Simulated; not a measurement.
# MnPd (P4/mmm): a series of runs

Runs on MnPd. Level: PBE. Tasks: single point.

All numbers are computed with an electronic-structure code; they aren't measurements. Logs are shortened: lines on timing, memory, paths and dates and some standing lists are left out, and cuts for length are marked.

## Step 1: The crystal as given

It takes space group P4/mmm (No. 123, tetragonal). The conventional cell has a = 2.877 Å, b = 2.877 Å, c = 3.585 Å, α = 90.00°, β = 90.00°, γ = 90.00°. Around Pd (site symmetry 4/mmm) lie 8 Mn at 2.71 Å and 4 Pd at 2.88 Å. Around Mn (site symmetry 4/mmm) lie 8 Pd at 2.71 Å and 4 Mn at 2.88 Å.

## Step 2: Single point, PBE, collinear spin, ferromagnetic start

The input, input.yaml:

```yaml
crystal:
  lattice:
    - [2.877, 0.0, 0.0]
    - [0.0, 2.877, 0.0]
    - [0.0, 0.0, 3.585]
  atoms:
    - { symbol: Pd, position: [0.5, 0.5, 0.5] }
    - { symbol: Mn, position: [0.0, 0.0, 0.0], spin: 4.0 }
hamiltonian:
  xc: pbe
  pseudopotentials: { kind: paw }
magnetization:
  spin_polarized: true
kpoints:
  mp_grid: { grid: [9, 9, 8] }
scf:
  occupations: { method: gaussian, width: 0.019 }
output:
  forces: true
  stress: true
  eigenvalues: true
```

Potentials or basis: built-in PAW.

Run with:

```sh
> dft run input.yaml --threads 2 --pin off --max-ram 5632MiB --backend cpu --events-out ev --progress --plain --runs-dir out
```

The program printed:

```text
Warning: RAYON_NUM_THREADS=2 ignored (pool sized by the plan → 2); use --threads N
Engine: dft, x86_64-unknown-linux-gnu
Pseudopotentials: kind: paw
Pseudopotential: Pd, paw, valence charge 18, recommended cutoff 420 eV (normal), Pd.paw
Pseudopotential: Mn, paw, valence charge 15, recommended cutoff 420 eV (normal), Mn.paw
Functional definition: PBE
  parameter kappa = 0.804
  parameter beta = 0.06672455060314922
  exchange = pbe_x(kappa = kappa, mu = beta*pi^2/3)
  correlation = pbe_c(beta = beta)
Crystal: 2 atoms, lattice volume = 29.674 Å³
Basis set: ecut = 420 eV, 575 PW (Γ), exchange–correlation on 40×40×48 points (8 copies of the dense FFT grid, shifted against one another)
Bands: 23, of which v1, the nominal top of the filled ones, is band 17 counted from 1 (16 counted from 0)
Symmetry: 16 space group operations
Space group: P4/mmm (ITA 123), of the structure as read, at distance tolerance 3.1e-5 Å
Magnetic group: BNS 123.339 (UNI 999), of the structure as read, at distance tolerance 3.1e-5 Å
k-points: 75 of 648
Non-local potential: Pd, projectors of the file, l = 0: 2, l = 1: 2, l = 2: 2, l = 3: 1
Non-local potential: Mn, projectors of the file, l = 0: 3, l = 1: 2, l = 2: 3, l = 3: 1
PAW form: soft (Blöchl's): semilocal exchange-correlation on the pseudo side does not see the compensation charge
PAW one-centre angular grid: Pd, 590 points (default); XC on 64 Gauss nodes
PAW one-centre angular grid: Mn, 590 points (default); XC on 64 Gauss nodes
Initial density: superposition of atomic densities (chi_scale 0.1, normalization cell)
Starting moments: Σ|m| = 4 μB on 1 of 2 sites
Initial wavefunctions: pseudopotential atomic-orbital guess
Functional: x = pbe(κ = 0.804, μ = 0.2195149727645171), c = pbe(β = 0.06672455060314922)
SCF iter   1: F=—  HF=-10873.831762 eV  |F-HF|=—  |Δ(HF+E_count)|=         —  Δρ=1.34e-1 (↑9.99e-2 ↓1.34e-1)  dr2=2.32e1  dr2_m=1.94e-1  M=3.518 μB ∫|m|=3.591 μB  β_m=0.30  ethr=3.10e-3  ⟨swp⟩=5.2  Hψ=13078  notcnv=0
Mixer restart at iter 1: flushing history
preconditioner: auto → none  [metal: Δε(μ)=0.005 eV  Ē_g=8.168 eV  σ=0.019 eV  W_gap=0.15  n_scr=6 (ndim 8)  ℏωp=28.1 eV  f_vac=0.000  D(μ)=2.77/eV (n_scr^D=28)  sad-step TF]
SCF iter   2: F=—  HF=-10872.209683 eV  |F-HF|=—  |Δ(HF+E_count)|=    1.62e0  Δρ=5.23e-2 (↑2.77e-2 ↓5.23e-2)  dr2=2.19e0  dr2_m=1.46e-1  M=4.240 μB ∫|m|=4.288 μB  β_m=0.35  ethr=3.10e-3  ⟨swp⟩=2.7  Hψ=7602  notcnv=0  defer=236
SCF iter   3: F=—  HF=-10871.990683 eV  |F-HF|=—  |Δ(HF+E_count)|=   2.19e-1  Δρ=2.46e-2 (↑2.46e-2 ↓2.09e-2)  dr2=8.59e-2  dr2_m=9.82e-2  M=4.352 μB ∫|m|=4.415 μB  β_m=0.53  ethr=3.10e-3  ⟨swp⟩=2.3  Hψ=5772  notcnv=0  defer=225
SCF iter   4: F=—  HF=-10872.016280 eV  |F-HF|=—  |Δ(HF+E_count)|=         —  Δρ=1.32e-2 (↑1.13e-2 ↓1.32e-2)  dr2=1.29e-1  dr2_m=8.09e-3  M=4.358 μB ∫|m|=4.434 μB  β_m=0.53  ethr=2.60e-4  ⟨swp⟩=2.8  Hψ=7216  notcnv=0  defer=218
Mixer restart at iter 4: flushing history
SCF iter   5: F=—  HF=-10872.032010 eV  |F-HF|=—  |Δ(HF+E_count)|=   1.57e-2  Δρ=2.04e-2 (↑2.04e-2 ↓7.89e-3)  dr2=1.76e-1  dr2_m=2.12e-2  M=4.383 μB ∫|m|=4.474 μB  β_m=0.38  ethr=2.60e-4  ⟨swp⟩=3.0  Hψ=7816  notcnv=0  defer=215
SCF iter   6: F=—  HF=-10871.994563 eV  |F-HF|=—  |Δ(HF+E_count)|=   3.74e-2  Δρ=5.10e-3 (↑5.10e-3 ↓3.73e-3)  dr2=7.67e-4  dr2_m=5.07e-3  M=4.364 μB ∫|m|=4.455 μB  β_m=0.63  ethr=2.60e-4  ⟨swp⟩=2.8  Hψ=6066  notcnv=0  defer=215
SCF iter   7: F=—  HF=-10871.998088 eV  |F-HF|=—  |Δ(HF+E_count)|=   3.52e-3  Δρ=2.49e-3 (↑1.18e-3 ↓2.49e-3)  dr2=3.66e-3  dr2_m=2.66e-4  M=4.360 μB ∫|m|=4.459 μB  β_m=0.55  ethr=2.32e-6  ⟨swp⟩=2.0  Hψ=7061  notcnv=0  defer=215
SCF iter   8: F=—  HF=-10871.997196 eV  |F-HF|=—  |Δ(HF+E_count)|=   8.91e-4  Δρ=3.04e-4 (↑3.04e-4 ↓1.38e-4)  dr2=2.27e-5  dr2_m=9.05e-6  M=4.363 μB ∫|m|=4.464 μB  β_m=0.56  ethr=2.32e-6  ⟨swp⟩=2.0  Hψ=6716  notcnv=0  defer=215
SCF iter   9: F=—  HF=-10871.997182 eV  |F-HF|=—  |Δ(HF+E_count)|=   1.45e-5  Δρ=7.39e-5 (↑7.39e-5 ↓5.93e-5)  dr2=2.04e-6  dr2_m=5.01e-7  M=4.363 μB ∫|m|=4.464 μB  β_m=0.70  ethr=6.87e-8  ⟨swp⟩=2.1  Hψ=4787  notcnv=0  defer=215
SCF iter  10: F=—  HF=-10871.997183 eV  |F-HF|=—  |Δ(HF+E_count)|=   9.39e-7  Δρ=1.81e-5 (↑1.06e-5 ↓1.81e-5)  dr2=1.74e-7  dr2_m=2.76e-8  M=4.363 μB ∫|m|=4.465 μB  β_m=0.74  ethr=6.19e-9  ⟨swp⟩=2.0  Hψ=4706  notcnv=0  defer=215
SCF iter  11: F=—  HF=-10871.997183 eV  |F-HF|=—  |Δ(HF+E_count)|=   6.70e-8  Δρ=5.71e-6 (↑3.18e-6 ↓5.71e-6)  dr2=5.90e-9  dr2_m=4.51e-9  M=4.363 μB ∫|m|=4.465 μB  β_m=0.86  ethr=5.27e-10  ⟨swp⟩=2.0  Hψ=4638  notcnv=0  defer=215
SCF iter  12: F=-10871.997183 eV  HF=-10871.997183 eV  |F-HF|=3.09e-11  |Δ(HF+E_count)|=   1.16e-8  Δρ=9.60e-7 (↑9.60e-7 ↓9.52e-7)  dr2=2.25e-10  dr2_m=1.78e-10  M=4.363 μB ∫|m|=4.465 μB  ethr=1.79e-11  ⟨swp⟩=5.4  Hψ=12366  notcnv=0
SCF 1 converged in 12 iterations: F = -10871.997183 eV  dr2 = 2.25e-10
SCF converged after 12 iterations
Magnetization: 4.3626 μB (18.6813 up, 14.3187 down)
Absolute magnetization: 4.4651 μB (∫|ρ↑−ρ↓|, with the PAW one-centre terms)
Spin contamination: 0.0974 ħ² per cell (⟨S²⟩ above its minimum at these occupations)
Per-site moments (μB) at R_I (Å): [(0.35441558621221797, 1.1184472353411168), (3.904201435618698, 1.1184472353411168)]
Free energy (F): -10871.997183 eV
Harris-Foulkes:  -10871.997183 eV  (|F-HF|=3.09e-11)
Internal energy: -10871.997048 eV  (E = F + TS)
E sigma→0 (E₀):  -10871.997115 eV
Entropy (-TS):   -0.000135 eV (-0.068 meV/atom)
Fermi energy:    17.344802 eV
--- Per-component energies (eV) ---
  E_band       = -390.949748
  E_kinetic    = 814.437007
  E_local      = -3695.208941  (includes V_loc(G=0)·N_el)
  E_nonlocal   = 464.873654
  E_hartree    = 1507.230923
  E_xc         = -281.294585
  E_vxc        = -355.671769  (∫ρ·V_xc dr)
  E_paw        = -5054.146976  (= ΣΔE_a)
  E_vpaw       = -633.842798  (= ΣTr[D̂ρ^β])
  E_aug_tail   = 0.000195  (compensation charges beyond the density's cutoff)
  E_ewald      = -4627.888324
  E_smearing   = -0.000135  (= −TS)
  E_closure    = 0.000000  (closes the sum)
  Σ components = -10871.997183   (vs F -10871.997183, Δ=0.00e0)
--- Forces (eV/Å), atoms counted from 1 ---
  atom   1  Pd     0.00000000     0.00000000     0.00000000
  atom   2  Mn    -0.00000000     0.00000000     0.00000000
  max |Σ_I F_I| component: 5.72e-30 eV/Å
--- Stress (GPa, compression-positive) ---
        4.647346       0.000000       0.000000
        0.000000       4.647346       0.000000
        0.000000       0.000000      -0.302004
  P = ⅓ Tr σ = 2.9976 GPa (29.976 kbar)
--- Band table (eV; the first three rows and the last of 150) ---
  k-point 0 ↑: bands = ["-67.3263", "-63.7074", "-33.1000", "-32.9871", "-32.9871", "-32.4048", "-32.3986", "-32.3986", "9.4747", "12.0008", "12.2049", "14.1733", "14.1733", "14.9254", "15.1782", "15.9365", "16.5870", "16.8535", "16.8535", "21.2222", "27.7219", "27.7219", "28.1724"]
  k-point 1 ↑: bands = ["-67.3262", "-63.7074", "-33.0967", "-32.9853", "-32.9853", "-32.4107", "-32.4003", "-32.4003", "9.6872", "12.0849", "12.2842", "14.2322", "14.2322", "14.8167", "15.2278", "15.8761", "16.5290", "16.6846", "16.6846", "20.2107", "28.1260", "28.1260", "29.3914"]
  k-point 2 ↑: bands = ["-67.3260", "-63.7075", "-33.0885", "-32.9810", "-32.9810", "-32.4251", "-32.4046", "-32.4046", "10.2978", "12.2870", "12.5090", "14.4087", "14.4087", "14.5216", "15.3705", "15.7129", "16.2594", "16.2594", "16.3661", "18.3016", "29.2468", "29.2468", "31.7445"]
  k-point 74 ↓: bands = ["-66.9812", "-59.4448", "-32.7667", "-32.7663", "-32.7231", "-28.3295", "-28.3291", "-28.2518", "12.9648", "13.4451", "13.5071", "15.8493", "16.2857", "16.3680", "16.8063", "17.4831", "19.6617", "20.3400", "24.4037", "24.4410", "25.7769", "25.7975", "26.8674"]
```

Wall time 2.5 s (2 threads of Intel Xeon 6975P-C (Granite Rapids), shared host); peak memory 0.41 GiB.

What came out:

```yaml
Free_energy: -10871.9972 eV
Pressure: 3.0 GPa
Band_gap_on_the_k_mesh: none (metal or under the smearing width)
Net_moment: 4.36 μB per cell
Absolute_moment: 4.47 μB per cell
Site_moments: Pd +0.35; Mn +3.90 μB
```

Levels at points of the mesh, in eV from the Fermi level:
Spin up:
```
            k point  band 15  band 16  band 17  band 18  band 19  band 20  band 21  band 22  band 23
 (0.00, 0.00, 0.00)    -2.17    -1.41    -0.76    -0.49    -0.49     3.88    10.38    10.38    10.83
(0.00, 0.00, -0.50)    -1.94    -1.94    -1.76    -1.67    -1.52    -1.46    15.05    15.48    15.48
```
Spin down:
```csv
k point,band 11,band 12,band 13,band 14,band 15,band 16,band 17,band 18
"(0.00, 0.00, 0.00)",-4.43,-2.27,-2.27,-1.45,0.69,1.57,2.52,2.55
"(0.00, 0.00, -0.50)",-4.05,-2.16,-2.16,-1.48,-1.32,-0.01,1.58,1.58
```

## Step 3: Single point, PBE, collinear spin, ferromagnetic start

Changes to input.yaml since step 2:

```diff
@@ -16,3 +16,3 @@
 scf:
-  occupations: { method: gaussian, width: 0.019 }
+  occupations: { method: gaussian, width: 0.02 }
 output:
@@ -21 +21,5 @@
   eigenvalues: true
+  write_density: true
+  write_potential: true
+  elf: true
+  volumetric_format: npy
```

Potentials or basis: built-in PAW.

Run with:

```sh
> dft run input.yaml --threads 2 --pin off --max-ram 5632MiB --backend cpu --events-out ev --progress --plain --runs-dir out
```

Run time: 2.7 s. Hardware: 2 threads of Intel Xeon 6975P-C (Granite Rapids), shared host; peak memory 0.43 GiB.

The run converged. Its results:

```yaml
Free_energy: -10871.9972 eV
Pressure: 3.0 GPa
Band_gap_on_the_k_mesh: none (metal or under the smearing width)
Net_moment: 4.36 μB per cell
Absolute_moment: 4.47 μB per cell
Site_moments: Pd +0.35; Mn +3.90 μB
```

Stress tensor (GPa, compression positive):
```
 4.65  0.00  0.00
 0.00  4.65  0.00
 0.00  0.00 -0.30
```

Levels at points of the mesh, in eV from the Fermi level:
Spin up:
| k point | band 15 | band 16 | band 17 | band 18 | band 19 | band 20 | band 21 | band 22 | band 23 |
| --- | --- | --- | --- | --- | --- | --- | --- | --- | --- |
| (0.00, 0.00, 0.00) | -2.17 | -1.41 | -0.76 | -0.49 | -0.49 | 3.88 | 10.38 | 10.38 | 10.83 |
| (0.00, 0.00, -0.50) | -1.94 | -1.94 | -1.76 | -1.67 | -1.52 | -1.46 | 15.05 | 15.48 | 15.48 |
Spin down:
| k point | band 12 | band 13 | band 14 | band 15 | band 16 | band 17 |
| --- | --- | --- | --- | --- | --- | --- |
| (0.00, 0.00, 0.00) | -2.27 | -2.27 | -1.45 | 0.69 | 1.57 | 2.52 |
| (0.00, 0.00, -0.50) | -2.16 | -2.16 | -1.48 | -1.32 | -0.01 | 1.58 |

## Step 4: Single point, PBE, collinear spin, ferromagnetic start

Changes to input.yaml since step 3:

```diff
@@ -16,3 +16,3 @@
 scf:
-  occupations: { method: gaussian, width: 0.02 }
+  occupations: { method: gaussian, width: 0.021 }
 output:
@@ -21,5 +21 @@
   eigenvalues: true
-  write_density: true
-  write_potential: true
-  elf: true
-  volumetric_format: npy
```

Run with:

```sh
> dft run input.yaml --threads 2 --pin off --max-ram 5632MiB --backend cpu --events-out ev --progress --plain --runs-dir out
```

Run time: 2.3 s. Hardware: 2 threads of Intel Xeon 6975P-C (Granite Rapids), shared host; peak memory 0.42 GiB.

Results (log left out):

```yaml
Free_energy: -10871.9972 eV
Pressure: 3.0 GPa
Band_gap_on_the_k_mesh: none (metal or under the smearing width)
Net_moment: 4.36 μB per cell
Absolute_moment: 4.47 μB per cell
Site_moments: Pd +0.35; Mn +3.90 μB
```

Stress tensor (GPa, compression positive):
```
 4.65  0.00  0.00
 0.00  4.65  0.00
 0.00  0.00 -0.30
```

Levels at points of the mesh, in eV from the Fermi level:
Spin up:
| k point | band 16 | band 17 | band 18 | band 19 | band 20 | band 21 | band 22 | band 23 |
| --- | --- | --- | --- | --- | --- | --- | --- | --- |
| (0.00, 0.00, 0.00) | -1.41 | -0.76 | -0.49 | -0.49 | 3.88 | 10.38 | 10.38 | 10.83 |
| (0.00, 0.00, -0.50) | -1.94 | -1.76 | -1.67 | -1.52 | -1.46 | 15.05 | 15.48 | 15.48 |
Spin down:
```tsv
k point	band 11	band 12	band 13	band 14	band 15	band 16	band 17	band 18
(0.00, 0.00, 0.00)	-4.44	-2.27	-2.27	-1.45	0.69	1.57	2.52	2.55
(0.00, 0.00, -0.50)	-4.05	-2.16	-2.16	-1.48	-1.32	-0.01	1.58	1.58
```

## Step 5: Single point, PBE, collinear spin, ferromagnetic start

Changes to input.yaml since step 4:

```diff
@@ -16,3 +16,3 @@
 scf:
-  occupations: { method: gaussian, width: 0.021 }
+  occupations: { method: gaussian, width: 0.022 }
 output:
```

Run with:

```sh
> dft run input.yaml --threads 2 --pin off --max-ram 5632MiB --backend cpu --events-out ev --progress --plain --runs-dir out
```

It took 2.4 s on 2 threads of Intel Xeon 6975P-C (Granite Rapids), shared host; peak memory 0.41 GiB.

Results (log left out):

| Quantity | Value |
| --- | --- |
| Free energy | -10871.9972 eV |
| Pressure | 3.0 GPa |
| Band gap on the k mesh | none (metal or under the smearing width) |
| Net moment | 4.36 μB per cell |
| Absolute moment | 4.47 μB per cell |
| Site moments | Pd +0.35; Mn +3.90 μB |

Stress tensor (GPa, compression positive):
```
 4.65  0.00  0.00
 0.00  4.65  0.00
 0.00  0.00 -0.29
```

Levels at points of the mesh, in eV from the Fermi level:
Spin up:
```tsv
k point	band 17	band 18	band 19	band 20	band 21	band 22
(0.00, 0.00, 0.00)	-0.76	-0.49	-0.49	3.88	10.37	10.37
(0.00, 0.00, -0.50)	-1.76	-1.67	-1.52	-1.46	15.05	15.48
```
Spin down:
```csv
k point,band 11,band 12,band 13,band 14,band 15,band 16,band 17,band 18
"(0.00, 0.00, 0.00)",-4.44,-2.28,-2.28,-1.45,0.69,1.57,2.52,2.55
"(0.00, 0.00, -0.50)",-4.06,-2.17,-2.17,-1.48,-1.32,-0.01,1.58,1.58
```

## Step 6: Overview

```csv
smearing,gap on the mesh (eV),pressure (GPa),moment (μB)
gaussian 0.019 eV,none,3.0,4.36
gaussian 0.02 eV,none,3.0,4.36
gaussian 0.021 eV,none,3.0,4.36
gaussian 0.022 eV,none,3.0,4.36
```

Alike in all rows: task single point; level PBE; potentials or basis built-in PAW; spin collinear, ferromagnetic start; cell as given; k mesh 9 × 9 × 8; cutoff (eV) 420.

Every run on the cell as given and a fine mesh finds a metal.

Absolute energies hang on the potentials; compare differences alone.
